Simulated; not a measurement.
**CaMn2P2 (P-3m1): from the first guess to the electronic structure**

Task: find the zero-pressure cell of CaMn2P2 (P-3m1) and describe its electrons.

Program: an electronic-structure code. Level of theory: DFT PBE, scalar-relativistic, plane waves, PAW. These are calculated values, not measurements.

Spin polarisation is switched off on purpose; where the compound carries moments, volume, stiffness and gap are then not the real material's.

**The experiment to reproduce.**

Q: What are the room-temperature lattice constants?
A: Single-crystal X-ray diffraction on Sn-flux-grown crystals gives a = 4.0973 ± 0.0001 Å and c = 6.8473 ± 0.0003 Å at 293 K [1], and a = 4.1013 ± 0.0003 Å and c = 6.8564 ± 0.0006 Å at room temperature [2]. The two cells differ by about 0.1% along each axis, more than the quoted uncertainties.

Q: Which cell suits a comparison with a zero-kelvin calculation?
A: The cell at 40 K, with a = 4.0887 ± 0.0001 Å and c = 6.8207 ± 0.0003 Å [1], lies below the magnetic transition and already includes most of the thermal contraction. It is an average cell, refined in the parent structure type, and leaves a possible superstructure unresolved.

Q: How does the compound order magnetically?
A: It becomes antiferromagnetic through a strong first-order transition at 69.8 ± 0.3 K, seen in the magnetic susceptibility and heat capacity [2]. The area of the heat-capacity peak, after background subtraction, gives a latent heat of about 152 J/mol [2].

Q: Is there a measured band gap?
A: The in-plane resistivity of single crystals shows an insulator, with activation energies of 40 meV between 250 and 400 K [1] and 88 ± 1 meV between 220 and 300 K [2]. Both sources call these energies intrinsic. They differ by about a factor of two, and both papers print the Arrhenius equation with a misplaced factor of 2.303, so the scale of these energies is uncertain. Neither energy is an optical gap; for ideal intrinsic conduction, the band gap would be about twice the activation energy.

Sources

[1] "First order transition in trigonal structure ${\textbf{Ca}}{\textbf{Mn}}_{2}{\textbf{P}}_{2}$" (2020, arXiv:2012.01863)
[2] "First-order transitions at the Neel temperatures of trigonal SrMn2P2 and CaMn2P2 single crystals containing corrugated-honeycomb Mn sublattices" (2021, arXiv:2105.02394)

Compared below:

“First-order transitions at the Neel temperatures of trigonal SrMn2P2 and CaMn2P2 single crystals containing corrugated-honeycomb Mn sublattices”, 2021, arxiv:2105.02394 reports, for a bulk crystal of CaMn2P2 at 300 K: lattice constant a 4.1013 ± 0.0003 Å; lattice constant c 6.8564 ± 0.0006 Å.

The results are compared with them further down.

### 1 The structure to begin with

It takes space group P-3m1 (No. 164, trigonal). Conventional cell: a = 4.101 Å, b = 4.101 Å, c = 6.856 Å, α = 90.00°, β = 90.00°, γ = 120.00°. Around Ca (site symmetry -3m) lie 6 P at 2.97 Å. Mn (site symmetry 3m) is surrounded by 4 P at 2.49 Å. P (site symmetry 3m) has 4 Mn at 2.49 Å and 3 Ca at 2.97 Å as nearest neighbours.

As a file:

```cif
data_structure
_symmetry_space_group_name_H-M 'P 1'
_symmetry_Int_Tables_number 1
_cell_length_a 4.1013
_cell_length_b 4.1013
_cell_length_c 6.8564
_cell_angle_alpha 90.000
_cell_angle_beta 90.000
_cell_angle_gamma 120.000
_cell_volume 99.88
loop_
_atom_site_label
_atom_site_type_symbol
_atom_site_fract_x
_atom_site_fract_y
_atom_site_fract_z
_atom_site_occupancy
Ca1 Ca 0.00000 0.00000 0.00000 1
Mn1 Mn 0.33333 0.66667 0.62441 1
Mn2 Mn 0.66667 0.33333 0.37559 1
P1 P 0.33333 0.66667 0.26155 1
P2 P 0.66667 0.33333 0.73845 1
```

### 2 Relaxing cell and atoms

Input file input.yaml:

```yaml
crystal:
  lattice:
    - [4.1013, 0.0, 0.0]
    - [-2.05065, 3.55182999, 0.0]
    - [0.0, 0.0, 6.8564]
  atoms:
    - { symbol: Ca, position: [0.0, 0.0, 0.0] }
    - { symbol: Mn, position: [0.33333333, 0.66666667, 0.62441] }
    - { symbol: Mn, position: [0.66666667, 0.33333333, 0.37559] }
    - { symbol: P, position: [0.33333333, 0.66666667, 0.26155] }
    - { symbol: P, position: [0.66666667, 0.33333333, 0.73845] }
basis:
  ecutwfc: 420
  ecutrho_ratio: 4
kpoints:
  mp_grid: { grid: [12, 12, 6] }
hamiltonian:
  xc: pbe
scf:
  occupations: { method: gaussian, width: 0.05 }
output:
  forces: true
  stress: true
  eigenvalues: true
relax:
  f_tol: 0.01
  max_steps: 60
  cell: { stress_tol: 0.04 }
```

On the command line:

```bash
$ dft run input.yaml --threads 2 --pin off --max-ram 5120MiB --backend cpu --events-out ev --progress --plain --runs-dir out
```

Output:

```text
Warning: RAYON_NUM_THREADS=2 ignored (pool sized by the plan → 2); use --threads N
Engine: dft, x86_64-unknown-linux-gnu
Pseudopotentials: kind: paw
Pseudopotential: Ca, paw, valence charge 10, recommended cutoff 420 eV (normal), Ca.paw
Pseudopotential: Mn, paw, valence charge 15, recommended cutoff 420 eV (normal), Mn.paw
Pseudopotential: P, paw, valence charge 5, recommended cutoff 420 eV (normal), P.paw
Functional definition: PBE
  parameter kappa = 0.804
  parameter beta = 0.06672455060314922
  exchange = pbe_x(kappa = kappa, mu = beta*pi^2/3)
  correlation = pbe_c(beta = beta)
Crystal: 5 atoms, lattice volume = 99.878 Å³
Basis set: ecut = 420 eV, 1943 PW (Γ), exchange–correlation on 60×60×96 points (8 copies of the dense FFT grid, shifted against one another)
Bands: 30, of which v1, the nominal top of the filled ones, is band 25 counted from 1 (24 counted from 0)
Symmetry: 12 space group operations
Space group: P-3m1 (ITA 164), of the structure as read, at distance tolerance 4.6e-5 Å
k-points: 100 of 864
Non-local potential: Ca, projectors of the file, l = 0: 3, l = 1: 2, l = 2: 2
Non-local potential: Mn, projectors of the file, l = 0: 3, l = 1: 2, l = 2: 3, l = 3: 1
Non-local potential: P, projectors of the file, l = 0: 2, l = 1: 2, l = 2: 2
PAW form: soft (Blöchl's): semilocal exchange-correlation on the pseudo side does not see the compensation charge
PAW one-centre angular grid: Ca, 110 points (default); XC on 64 Gauss nodes
PAW one-centre angular grid: Mn, 590 points (default); XC on 64 Gauss nodes
PAW one-centre angular grid: P, 110 points (default); XC on 64 Gauss nodes
Initial density: superposition of atomic densities (neutral atoms: chi_scale 0, normalization atom), corrected by the library's trained network
Initial wavefunctions: pseudopotential atomic-orbital guess
Functional: x = pbe(κ = 0.804, μ = 0.2195149727645171), c = pbe(β = 0.06672455060314922)
SCF iter   1: F=—  HF=-11127.139828 eV  |F-HF|=—  |Δ(HF+E_count)|=         —  Δρ=4.92e-3  dr2=2.62e-2  ethr=1.77e-3  ⟨swp⟩=9.6  Hψ=15001  notcnv=0
preconditioner: auto → Kerker (q_TF=auto, 2.431 Å⁻¹)  [metal: Δε(μ)=0.002 eV  Ē_g=4.041 eV  σ=0.050 eV  W_gap=0.02  n_scr=22 (ndim 8)  ℏωp=18.9 eV  f_vac=0.000  D(μ)=12.76/eV (n_scr^D=196)]
SCF iter   2: F=—  HF=-11127.135871 eV  |F-HF|=—  |Δ(HF+E_count)|=   3.96e-3  Δρ=2.13e-3  dr2=7.32e-3  ethr=5.25e-5  ⟨swp⟩=2.0  Hψ=4663  notcnv=0  defer=10
SCF iter   3: F=—  HF=-11127.135011 eV  |F-HF|=—  |Δ(HF+E_count)|=   8.60e-4  Δρ=7.88e-4  dr2=1.98e-3  ethr=1.46e-5  ⟨swp⟩=2.2  Hψ=3839  notcnv=0  defer=10
SCF iter   4: F=—  HF=-11127.134690 eV  |F-HF|=—  |Δ(HF+E_count)|=   3.21e-4  Δρ=3.07e-4  dr2=2.83e-4  ethr=3.96e-6  ⟨swp⟩=2.0  Hψ=3397  notcnv=0  defer=10
SCF iter   5: F=—  HF=-11127.134648 eV  |F-HF|=—  |Δ(HF+E_count)|=   4.19e-5  Δρ=1.83e-4  dr2=2.04e-5  ethr=5.65e-7  ⟨swp⟩=2.0  Hψ=4017  notcnv=0  defer=10
SCF iter   6: F=—  HF=-11127.134670 eV  |F-HF|=—  |Δ(HF+E_count)|=   2.16e-5  Δρ=6.86e-5  dr2=3.87e-6  ethr=4.08e-8  ⟨swp⟩=2.3  Hψ=4469  notcnv=0  defer=10
SCF iter   7: F=—  HF=-11127.134672 eV  |F-HF|=—  |Δ(HF+E_count)|=   1.63e-6  Δρ=2.82e-5  dr2=8.82e-7  ethr=7.75e-9  ⟨swp⟩=2.0  Hψ=4102  notcnv=0  defer=10
SCF iter   8: F=-11127.134672 eV  HF=-11127.134672 eV  |F-HF|=1.71e-8  |Δ(HF+E_count)|=   3.82e-7  Δρ=5.45e-6  dr2=2.50e-8  ethr=2.00e-10  ⟨swp⟩=6.4  Hψ=15103  notcnv=0
SCF 1 converged in 8 iterations: F = -11127.134672 eV  dr2 = 2.50e-8
relax step   1: F+E_penalty+E_count = -11127.13467192 eV  Δ(F+E_penalty+E_count) = +0.000e0 eV  max|allowed force component| = 2.500e0 eV/Å  Δτ_max = 0.0000 Å  P = -18.131 GPa  Ω = 99.878 Å³  (8 SCF iters, dr2 threshold 1.00e-7 eV, accepted)
Crystal: 5 atoms, lattice volume = 88.459 Å³
Basis set: ecut = 420 eV, 1727 PW (Γ), exchange–correlation on 60×60×96 points (8 copies of the dense FFT grid, shifted against one another)
Initial density: handed on by an earlier stage of this run
Initial wavefunctions: those handed on with the density
iter 1 solved again at ethr=3.35e-4 eV; its pass at ethr=3.10e-3 eV (dr2=1.67e-1 eV) is discarded
SCF iter   1: F=—  HF=-11128.752790 eV  |F-HF|=—  |Δ(HF+E_count)|=         —  Δρ=1.58e-2  dr2=1.68e-1  ethr=3.35e-4  ⟨swp⟩=1.5  Hψ=19640  notcnv=0
preconditioner: auto → Kerker (q_TF=auto, 2.481 Å⁻¹)  [metal: Δε(μ)=0.001 eV  Ē_g=8.024 eV  σ=0.050 eV  W_gap=0.01  n_scr=22 (ndim 8)  ℏωp=22.3 eV  f_vac=0.000  D(μ)=10.15/eV (n_scr^D=134)]
SCF iter   2: F=—  HF=-11128.720086 eV  |F-HF|=—  |Δ(HF+E_count)|=   3.27e-2  Δρ=6.69e-3  dr2=5.63e-2  ethr=3.35e-4  ⟨swp⟩=2.9  Hψ=4368  notcnv=0
SCF iter   3: F=—  HF=-11128.708285 eV  |F-HF|=—  |Δ(HF+E_count)|=   1.18e-2  Δρ=1.81e-3  dr2=6.26e-3  ethr=1.13e-4  ⟨swp⟩=2.0  Hψ=4584  notcnv=0
SCF iter   4: F=—  HF=-11128.707370 eV  |F-HF|=—  |Δ(HF+E_count)|=   9.15e-4  Δρ=7.37e-4  dr2=7.25e-4  ethr=1.25e-5  ⟨swp⟩=2.1  Hψ=4582  notcnv=0
SCF iter   5: F=—  HF=-11128.707408 eV  |F-HF|=—  |Δ(HF+E_count)|=   3.76e-5  Δρ=2.98e-4  dr2=8.00e-5  ethr=1.45e-6  ⟨swp⟩=2.1  Hψ=3948  notcnv=0
SCF iter   6: F=—  HF=-11128.707392 eV  |F-HF|=—  |Δ(HF+E_count)|=   1.58e-5  Δρ=1.51e-4  dr2=9.91e-6  ethr=1.60e-7  ⟨swp⟩=2.1  Hψ=4732  notcnv=0
SCF iter   7: F=—  HF=-11128.707392 eV  |F-HF|=—  |Δ(HF+E_count)|=   3.69e-7  Δρ=2.85e-5  dr2=9.18e-7  ethr=1.98e-8  ⟨swp⟩=2.0  Hψ=4575  notcnv=0
SCF iter   8: F=-11128.707393 eV  HF=-11128.707393 eV  |F-HF|=1.14e-7  |Δ(HF+E_count)|=   1.67e-7  Δρ=1.37e-5  dr2=1.96e-7  ethr=1.00e-9  ⟨swp⟩=6.8  Hψ=13510  notcnv=0
SCF 2 converged in 8 iterations: F = -11128.707393 eV  dr2 = 1.96e-7
relax step   2: F+E_penalty+E_count = -11128.70739255 eV  Δ(F+E_penalty+E_count) = -1.573e0 eV  max|allowed force component| = 1.403e0 eV/Å  Δτ_max = 0.1050 Å  P = -9.928 GPa  Ω = 88.459 Å³  energy of the carried Pulay correction = +1.208e-3 eV  (8 SCF iters, dr2 threshold 5.00e-7 eV, accepted)
Crystal: 5 atoms, lattice volume = 79.427 Å³
Basis set: ecut = 420 eV, 1547 PW (Γ), exchange–correlation on 60×60×96 points (8 copies of the dense FFT grid, shifted against one another)
iter 1 solved again at ethr=6.78e-4 eV; its pass at ethr=3.10e-3 eV (dr2=3.39e-1 eV) is discarded
SCF iter   1: F=—  HF=-11128.975307 eV  |F-HF|=—  |Δ(HF+E_count)|=         —  Δρ=1.54e-2  dr2=3.39e-1  ethr=6.78e-4  ⟨swp⟩=1.5  Hψ=20070  notcnv=0
preconditioner: auto → Kerker (q_TF=auto, 2.526 Å⁻¹)  [metal: Δε(μ)=0.004 eV  Ē_g=8.545 eV  σ=0.050 eV  W_gap=0.05  n_scr=22 (ndim 8)  ℏωp=23.6 eV  f_vac=0.000  D(μ)=8.50/eV (n_scr^D=122)]
SCF iter   2: F=—  HF=-11128.929663 eV  |F-HF|=—  |Δ(HF+E_count)|=   4.56e-2  Δρ=8.24e-3  dr2=1.34e-1  ethr=6.78e-4  ⟨swp⟩=2.1  Hψ=3470  notcnv=0
SCF iter   3: F=—  HF=-11128.905709 eV  |F-HF|=—  |Δ(HF+E_count)|=   2.40e-2  Δρ=1.50e-3  dr2=3.04e-3  ethr=2.67e-4  ⟨swp⟩=2.5  Hψ=4703  notcnv=0
SCF iter   4: F=—  HF=-11128.905437 eV  |F-HF|=—  |Δ(HF+E_count)|=   2.72e-4  Δρ=7.11e-4  dr2=3.47e-4  ethr=6.08e-6  ⟨swp⟩=2.2  Hψ=5261  notcnv=0
SCF iter   5: F=—  HF=-11128.905476 eV  |F-HF|=—  |Δ(HF+E_count)|=   3.86e-5  Δρ=2.18e-4  dr2=5.67e-5  ethr=6.95e-7  ⟨swp⟩=2.5  Hψ=4550  notcnv=0
SCF iter   6: F=—  HF=-11128.905486 eV  |F-HF|=—  |Δ(HF+E_count)|=   1.03e-5  Δρ=5.88e-5  dr2=3.47e-6  ethr=1.13e-7  ⟨swp⟩=2.0  Hψ=4116  notcnv=0
SCF iter   7: F=—  HF=-11128.905487 eV  |F-HF|=—  |Δ(HF+E_count)|=   1.01e-6  Δρ=4.26e-5  dr2=1.31e-6  ethr=1.00e-9  ⟨swp⟩=8.3  Hψ=16643  notcnv=0
SCF iter   8: F=-11128.905487 eV  HF=-11128.905487 eV  |F-HF|=7.92e-8  |Δ(HF+E_count)|=   5.17e-8  Δρ=9.35e-6  dr2=1.10e-7  ethr=1.00e-9  ⟨swp⟩=6.1  Hψ=14701  notcnv=0
SCF 3 converged in 8 iterations: F = -11128.905487 eV  dr2 = 1.10e-7
relax step   3: F+E_penalty+E_count = -11128.90548687 eV  Δ(F+E_penalty+E_count) = -1.981e-1 eV  max|allowed force component| = 1.453e0 eV/Å  Δτ_max = 0.1393 Å  P = +7.403 GPa  Ω = 79.427 Å³  energy of the carried Pulay correction = +2.273e-3 eV  (8 SCF iters, dr2 threshold 5.00e-7 eV, accepted)
[... 12 lines left out ...]
relax step   4: F+E_penalty+E_count = -11129.08382618 eV  Δ(F+E_penalty+E_count) = -1.783e-1 eV  max|allowed force component| = 1.370e-1 eV/Å  Δτ_max = 0.0752 Å  P = -0.309 GPa  Ω = 81.782 Å³  energy of the carried Pulay correction = +1.985e-3 eV  (7 SCF iters, dr2 threshold 5.00e-7 eV, accepted)
[... 11 lines left out ...]
relax step   5: F+E_penalty+E_count = -11129.08961399 eV  Δ(F+E_penalty+E_count) = -5.788e-3 eV  max|allowed force component| = 4.393e-2 eV/Å  Δτ_max = 0.0163 Å  P = -0.457 GPa  Ω = 82.223 Å³  energy of the carried Pulay correction = +1.932e-3 eV  (6 SCF iters, dr2 threshold 5.00e-7 eV, accepted)
[... 10 lines left out ...]
relax step   6: F+E_penalty+E_count = -11129.09047111 eV  Δ(F+E_penalty+E_count) = -8.571e-4 eV  max|allowed force component| = 2.685e-2 eV/Å  Δτ_max = 0.0097 Å  P = +0.052 GPa  Ω = 81.905 Å³  energy of the carried Pulay correction = +1.970e-3 eV  (6 SCF iters, dr2 threshold 5.00e-7 eV, accepted)
[... 11 lines left out ...]
relax step   7: F+E_penalty+E_count = -11129.09058477 eV  Δ(F+E_penalty+E_count) = -1.137e-4 eV  max|allowed force component| = 2.838e-4 eV/Å  Δτ_max = 0.0029 Å  P = -0.005 GPa  Ω = 81.910 Å³  energy of the carried Pulay correction = +1.969e-3 eV  (6 SCF iters, dr2 threshold 4.51e-8 eV, accepted)
Basis set: ecut = 420 eV, 1619 PW (Γ), exchange–correlation on 54×54×90 points (8 copies of the dense FFT grid, shifted against one another)
Initial wavefunctions: pseudopotential atomic-orbital guess (no wavefunctions were taken with the density)
iter 1 solved again at ethr=3.52e-6 eV; its pass at ethr=3.10e-3 eV (dr2=1.76e-3 eV) is discarded
SCF iter   1: F=—  HF=-11129.088630 eV  |F-HF|=—  |Δ(HF+E_count)|=         —  Δρ=1.97e-4  dr2=5.69e-6  ethr=3.52e-6  ⟨swp⟩=2.9  Hψ=21990  notcnv=0
eigensolver tolerance schedule: the retry pair's looser diagonalisation over-reported the residual by 308.64 of it (diagonalisation noise at 0.54 of the residual, at the tolerance the schedule requests for it); recorded, not acted on — ethr = c·dr2/N_el stays at c = 1.0e-1
preconditioner: auto → Kerker (q_TF=auto, 2.513 Å⁻¹)  [metal: Δε(μ)=0.010 eV  Ē_g=8.333 eV  σ=0.050 eV  W_gap=0.11  n_scr=22 (ndim 8)  ℏωp=23.2 eV  f_vac=0.000  D(μ)=8.29/eV (n_scr^D=110)]
SCF iter   2: F=—  HF=-11129.088613 eV  |F-HF|=—  |Δ(HF+E_count)|=   1.65e-5  Δρ=1.32e-4  dr2=6.46e-6  ethr=1.14e-8  ⟨swp⟩=2.1  Hψ=5551  notcnv=0
SCF iter   3: F=—  HF=-11129.088615 eV  |F-HF|=—  |Δ(HF+E_count)|=   1.47e-6  Δρ=2.88e-5  dr2=5.56e-7  ethr=1.14e-8  ⟨swp⟩=2.0  Hψ=3685  notcnv=0
SCF iter   4: F=—  HF=-11129.088617 eV  |F-HF|=—  |Δ(HF+E_count)|=   2.01e-6  Δρ=8.79e-6  dr2=5.58e-8  ethr=1.11e-9  ⟨swp⟩=2.0  Hψ=3629  notcnv=0
SCF iter   5: F=—  HF=-11129.088617 eV  |F-HF|=—  |Δ(HF+E_count)|=   1.94e-8  Δρ=2.14e-6  dr2=4.22e-9  ethr=1.12e-10  ⟨swp⟩=2.1  Hψ=4184  notcnv=0
SCF iter   6: F=-11129.088617 eV  HF=-11129.088617 eV  |F-HF|=9.09e-12  |Δ(HF+E_count)|=  1.16e-10  Δρ=2.41e-7  dr2=2.62e-11  ethr=1.00e-12  ⟨swp⟩=5.6  Hψ=16688  notcnv=0
SCF 8 converged in 6 iterations: F = -11129.088617 eV  dr2 = 2.62e-11
relax step   8: F+E_penalty+E_count = -11129.08861669 eV  Δ(F+E_penalty+E_count) = +1.968e-3 eV  max|allowed force component| = 3.906e-4 eV/Å  Δτ_max = 0.0000 Å  P = -0.006 GPa  Ω = 81.910 Å³  stress off target by 7.20e-3 GPa  SCF on the basis re-selected at this cell (its energy is not comparable with the rows above)  (6 SCF iters)
basis re-selected at this cell: Δ(F+E_penalty+E_count) = +1.968e-3 eV, ΔP = -0.002 GPa vs the last step (what re-selecting the basis moved, of the pressure what is left beyond the Pulay correction that the steps carried, after the strain that the cell walked since its last selection, with what the two solves' SCF thresholds leave and, on support functions, any second-order correction that the steps lacked; it is no measure of the basis error at this ecutwfc). The dense FFT grid was sized anew with the basis: this SCF ran on 27×27×45 points, the steps before it on 30×30×48, so part of this shift can come from that change (see relax.cell in the input reference). This SCF's stress stands 7.20e-3 GPa from its target on what of the cell is left free (relax.cell.stress_tol is 4.00e-2 GPa) and its largest allowed force component is 3.91e-4 eV/Å (relax.f_tol is 1.00e-2 eV/Å): within both
SCF converged after 6 iterations
Free energy (F): -11129.088617 eV
Harris-Foulkes:  -11129.088617 eV  (|F-HF|=9.09e-12)
Internal energy: -11129.078258 eV  (E = F + TS)
E sigma→0 (E₀):  -11129.083437 eV
Entropy (-TS):   -0.010359 eV (-2.072 meV/atom)
Fermi energy:    11.369033 eV
--- Per-component energies (eV) ---
  E_band       = -625.207206
  E_kinetic    = 1045.429203
  E_local      = -6155.939751  (includes V_loc(G=0)·N_el)
  E_nonlocal   = 609.113447
  E_hartree    = 2571.673262
  E_xc         = -493.753104
  E_vxc        = -592.071167  (∫ρ·V_xc dr)
  E_paw        = -4595.338746  (= ΣΔE_a)
  E_vpaw       = -675.085330  (= ΣTr[D̂ρ^β])
  E_aug_tail   = -0.000020  (compensation charges beyond the density's cutoff)
  E_ewald      = -4110.262548
  E_smearing   = -0.010359  (= −TS)
  E_closure    = 0.000000  (closes the sum)
  Σ components = -11129.088617   (vs F -11129.088617, Δ=0.00e0)
--- Forces (eV/Å), atoms counted from 1 ---
  atom   1  Ca     0.00000000     0.00000000     0.00000000
  atom   2  Mn     0.00000000    -0.00000000    -0.00026459
  atom   3  Mn    -0.00000000     0.00000000     0.00026459
  atom   4  P      0.00000000     0.00000000    -0.00039058
  atom   5  P      0.00000000    -0.00000000     0.00039058
  max |Σ_I F_I| component: 4.63e-18 eV/Å
--- Stress (GPa, compression-positive) ---
       -0.007199      -0.000000       0.000000
       -0.000000      -0.007199      -0.000000
        0.000000       0.000000      -0.005094
  P = ⅓ Tr σ = -0.0065 GPa (-0.065 kbar)
--- Band table (eV; the first three rows and the last of 100) ---
  k-point 0: bands = ["-67.5008", "-67.4726", "-36.3837", "-36.3837", "-36.3122", "-36.3122", "-36.1814", "-36.1025", "-29.0573", "-10.1283", "-10.0551", "-10.0551", "-0.7411", "0.7296", "6.2760", "7.7689", "7.7689", "7.8893", "7.9815", "7.9815", "10.2251", "10.2251", "11.0525", "11.5716", "11.5716", "13.5802", "13.5802", "13.5863", "14.7315", "15.0090"]
  k-point 1: bands = ["-67.5008", "-67.4726", "-36.3837", "-36.3837", "-36.3122", "-36.3122", "-36.1814", "-36.1025", "-29.0573", "-10.1288", "-10.0551", "-10.0551", "-0.6891", "0.6470", "6.3662", "7.7415", "7.7415", "7.8591", "8.0082", "8.0082", "10.2564", "10.2564", "11.0684", "11.5367", "11.5367", "13.2132", "13.5718", "13.5718", "14.7795", "14.7795"]
  k-point 2: bands = ["-67.5008", "-67.4726", "-36.3837", "-36.3837", "-36.3122", "-36.3122", "-36.1814", "-36.1025", "-29.0573", "-10.1296", "-10.0551", "-10.0551", "-0.5635", "0.4620", "6.5623", "7.6989", "7.6989", "7.7798", "8.0496", "8.0496", "10.3227", "10.3227", "11.1185", "11.4657", "11.4657", "12.7197", "13.5462", "13.5462", "14.5523", "14.5523"]
  k-point 99: bands = ["-67.4866", "-67.4866", "-36.4013", "-36.3665", "-36.3665", "-36.3035", "-36.1280", "-36.1280", "-29.0368", "-10.1955", "-10.1955", "-10.0713", "1.0782", "1.0782", "6.7104", "6.7104", "7.3331", "7.3716", "8.4444", "8.4444", "9.5533", "9.7681", "10.5864", "10.5864", "10.7362", "11.4834", "11.4834", "12.6130", "12.6130", "13.4226"]
--- Relaxed structure (7 steps of the walk, 7 accepted, 1 SCFs on fresh bases) ---
  F+E_penalty+E_count = -11129.08861669 eV   max|allowed force component| = 3.906e-4 eV/Å   (the final SCF, on the basis selected at the relaxed cell)
  cell:  # Å, volume = 81.9100 Å³
    - [3.754519880436521, -1.1349606731321805e-33, -3.2165754142568095e-17]
    - [-1.8772599402182606, 3.25150959547174, 1.6082877071284044e-17]
    - [-5.377350514661478e-17, -1.1574047395157286e-32, 6.709611026487696]
  atoms:
    - { symbol: Ca, position: [2.394440845752025e-35, 3.61490640074764e-35, -2.3182538441796384e-68] }
    - { symbol: Mn, position: [0.3333333333333333, 0.6666666666666666, 0.6201108351891633] }
    - { symbol: Mn, position: [0.6666666666666666, 0.3333333333333333, 0.37988916481083673] }
    - { symbol: P, position: [0.3333333333333333, 0.6666666666666666, 0.2922894904204856] }
    - { symbol: P, position: [0.6666666666666666, 0.3333333333333333, 0.7077105095795146] }
```

Run time: 82 s. Hardware: 2 threads of AMD EPYC 7R43 (Zen 3), shared host; peak memory 0.61 GiB.

How the relaxation went:

```tsv
step	energy from step 1 (meV/atom)	largest force component (eV/Å)	pressure (GPa)	volume (Å³/atom)
1	0.0	2.500	-18.13	19.976
2	-314.5	1.403	-9.93	17.692
3	-354.2	1.453	7.40	15.885
4	-389.8	0.137	-0.31	16.356
5	-391.0	0.044	-0.46	16.445
6	-391.2	0.027	0.05	16.381
7	-391.2	0.000	0.00	16.382
8	-390.8	0.000	-0.01	16.382
```

Step 1 is the start. Step 8 repeats the geometry before it on a plane-wave basis chosen anew for the final cell, which shifts the energy by +0.4 meV/atom. The run keeps the 12 symmetry operations that it found, so it can't reach a distortion that breaks them.

Read off: volume 16.382 Å³/atom, pressure -0.01 GPa, no gap.

(Part 1 of 2 ends here.)
